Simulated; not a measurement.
MgO₂ (Pa-3) from a database structure was relaxed with 4 functionals, cell and atoms free, the symmetry of the start kept (meshes: PBE 6×6×6, r2SCAN 6×6×6, PBEsol 6×6×6, LDA 6×6×6). Calculated for a static, non-magnetic cell.

The LDA result:
```yaml
crystal:
  lattice:
    - [4.77385, 0.00000, 0.00000]
    - [0.00000, 4.77385, 0.00000]
    - [0.00000, 0.00000, 4.77385]
  atoms:
    - { symbol: Mg, position: [0.00000, 0.50000, 0.50000] }
    - { symbol: Mg, position: [0.50000, 0.50000, 0.00000] }
    - { symbol: Mg, position: [0.50000, 0.00000, 0.50000] }
    - { symbol: Mg, position: [0.00000, 0.00000, 0.00000] }
    - { symbol: O, position: [0.41145, 0.08855, 0.91145] }
    - { symbol: O, position: [0.08855, 0.91145, 0.41145] }
    - { symbol: O, position: [0.91145, 0.41145, 0.08855] }
    - { symbol: O, position: [0.58855, 0.58855, 0.58855] }
    - { symbol: O, position: [0.41145, 0.41145, 0.41145] }
    - { symbol: O, position: [0.08855, 0.58855, 0.91145] }
    - { symbol: O, position: [0.91145, 0.08855, 0.58855] }
    - { symbol: O, position: [0.58855, 0.91145, 0.08855] }
```

Space group Pa-3 (No. 205), cubic; a = 4.774 Å in the conventional setting, 9.07 Å³ an atom. Mg is surrounded by 6 O at 2.05 Å; O is surrounded by 1 O at 1.46 Å and 3 Mg at 2.05 Å.

Q: What lattice does PBE give?

A: a = 4.895 Å; the volume differs by +7.8 % from LDA's. Mg has 6 O at 2.11 Å; O has 1 O at 1.50 Å and 3 Mg at 2.11 Å.

Q: How does the cell change with PBEsol?

A: a = 4.841 Å; the volume differs by +4.3 % from LDA's. Mg is surrounded by 6 O at 2.08 Å; O is surrounded by 1 O at 1.48 Å and 3 Mg at 2.08 Å.

Q: Held at the r2SCAN cell, what mean stress does LDA find, and does its sign point to its own minimum?

A: Yes. LDA -5.88 GPa, and its relaxed volume is -3.7 % from r2SCAN's. Compression counts positive, so a positive stress asks for a larger cell.

Wall times with 12 atoms in the input: LDA single point, 7.2 s; PBE band structure, 13 s; LDA relaxation, 44 s; PBEsol relaxation, 55 s; PBE relaxation, 61 s; r2SCAN relaxation, 63 s. They ran on 4 threads of Intel Xeon at 2.5 GHz (Skylake/Cascade Lake). Launch command: `dft run input.yaml --threads 4 --pin off --max-ram 7372MiB --backend cpu --events-out ev --progress --plain --runs-dir out`. This isn't a like-for-like benchmark. The hosts were shared, and the program was a development build.
